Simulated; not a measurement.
## Band edges of AlAs (F-43m)

```
CELL_PARAMETERS angstrom
0.00000 2.81457 2.81457
2.81457 0.00000 2.81457
2.81457 2.81457 0.00000
ATOMIC_POSITIONS crystal
Al 0.00000 0.00000 0.00000
As 0.75000 0.75000 0.75000
```

Unless marked otherwise, the numbers come from LDA, all-electron LAPW, with spin-orbit coupling. k mesh 8×8×8, fixed occupations, basis error target 1 meV/atom. The cell was relaxed by PAW under this functional.

Extrema are searched on a 10×10×10 mesh and refined by Newton steps; masses come from band slopes 0.005 Å⁻¹ away, 1/m* = (1/ħ²) d²E/dk², negative for holes (the finite step makes the lightest masses up to about 3 % heavy). k is in units of the reciprocal vectors.

Where are the band edges, and is the gap direct?

The valence maximum lies at Gamma (0.000, 0.000, 0.000) and the conduction minimum at X (0.000, -0.500, -0.500), so the Kohn-Sham gap of 1.220 eV is indirect; the least direct gap on the mesh is 1.876 eV. A further conduction extremum at Gamma (0.000, 0.000, 0.000) lies 0.656 eV from the edge (1 equivalent point). A further conduction extremum at L (0.000, 0.000, -0.500) lies 0.756 eV from the edge (4 equivalent points).

What are the electron masses at the edge?

The principal masses are 0.233, 0.233, 0.826 mₑ. One valley has a density-of-states mass (m₁m₂m₃)^(1/3) = 0.355; 3 valleys give N^(2/3) times that, 0.738; the direction-averaged conductivity mass 3/Σ(1/mᵢ) is 0.306 mₑ.

Several bands lie at or near the hole edge, or its surface isn't an ellipsoid. What are the masses by direction?

```json
{"direction": "100", "branch from the edge (spin pairs averaged)": "1", "its level at the point (eV from the edge)": "0.000", "m*/mₑ": "-0.457"}
{"direction": "100", "branch from the edge (spin pairs averaged)": "2", "its level at the point (eV from the edge)": "0.000", "m*/mₑ": "-0.145"}
{"direction": "100", "branch from the edge (spin pairs averaged)": "3", "its level at the point (eV from the edge)": "-0.313", "m*/mₑ": "-0.258"}
{"direction": "110", "branch from the edge (spin pairs averaged)": "1", "its level at the point (eV from the edge)": "0.000", "m*/mₑ": "-0.88"}
{"direction": "110", "branch from the edge (spin pairs averaged)": "2", "its level at the point (eV from the edge)": "0.000", "m*/mₑ": "-0.126"}
{"direction": "110", "branch from the edge (spin pairs averaged)": "3", "its level at the point (eV from the edge)": "-0.313", "m*/mₑ": "-0.257"}
{"direction": "111", "branch from the edge (spin pairs averaged)": "1", "its level at the point (eV from the edge)": "0.000", "m*/mₑ": "-1.17"}
{"direction": "111", "branch from the edge (spin pairs averaged)": "2", "its level at the point (eV from the edge)": "0.000", "m*/mₑ": "-0.121"}
{"direction": "111", "branch from the edge (spin pairs averaged)": "3", "its level at the point (eV from the edge)": "-0.313", "m*/mₑ": "-0.257"}
{"direction": "11-2", "branch from the edge (spin pairs averaged)": "1", "its level at the point (eV from the edge)": "0.000", "m*/mₑ": "-0.879"}
{"direction": "11-2", "branch from the edge (spin pairs averaged)": "2", "its level at the point (eV from the edge)": "0.000", "m*/mₑ": "-0.126"}
{"direction": "11-2", "branch from the edge (spin pairs averaged)": "3", "its level at the point (eV from the edge)": "-0.313", "m*/mₑ": "-0.257"}
```

What gap does PAW give in the same cell?

1.221 eV, 1 meV from the LAPW value.

What does spin-orbit coupling change?

The gap goes from 1.322 to 1.220 eV. The valence levels at the maximum lie at 0.000, 0.000, -0.313 eV (pairs).

Cells strained by ±0.5 % (all lengths, zz alone, equal engineering shears γ in yz, zx, xy; ions relaxed) give deformation potentials. How do the edge levels move, in eV per unit strain against the centre of the top valence set?

```csv
point,k,side,bands,level (eV),d/dlnV,d/dε_zz,d/dγ,split/ε_zz,split/γ
Gamma,0.00 0.00 0.00,valence,4,0.000,0.00,0.00,0.00*,3.29,8.63
Gamma,0.00 0.00 0.00,conduction,2,1.876,-7.88,-7.88,-0.04*,–,–
X,0.00 -0.50 -0.50,conduction,2,1.220,1.72,0.08,-0.02*,–,–
X,-0.50 -0.50 0.00,conduction,2,1.220,1.72,4.99,-0.02*,–,–
L,0.00 -0.50 0.00,valence,2,-0.847,0.71,0.71,-2.49,–,–
L,0.00 -0.50 0.00,conduction,2,1.976,-3.76,-3.76,-4.34,–,–
L,-0.50 -0.50 -0.50,valence,2,-0.847,0.71,0.71,7.38,–,–
L,-0.50 -0.50 -0.50,conduction,2,1.976,-3.76,-3.76,12.92,–,–
```

The quartet at Γ splits by 2|b|ε_zz and by 2√3|d|(γ/2), so |b| = 1.65 eV and |d| = 4.98 eV.

Sets with another level within 0.15 eV are left out, since it mixes in under strain; the reference set stays in any case. Entries marked * vanish by symmetry to first order; what they show is the residue of the finite step. These cells use a basis error target of 0.5 meV/atom.

Limits of these numbers: semilocal gaps are low, and what follows the gap (onsets, screening, light masses) shifts with it; the frozen-core PAW files of the compared runs were fitted under PBE, their cores solved anew for this functional.

Cost: 13 timed runs behind this (inputs of 2 atoms) took 15 s to 5.7 min of wall time each (median 90 s), on one thread of Arm Neoverse V1. Of these: LDA band structure with spin-orbit coupling, 90 s. Launch command: `dft run input.yaml --threads 1 --pin off --max-ram 3072MiB --backend cpu --events-out ev --progress --plain --runs-dir out`. The hosts were shared, so the times are rough. The program was a development build.
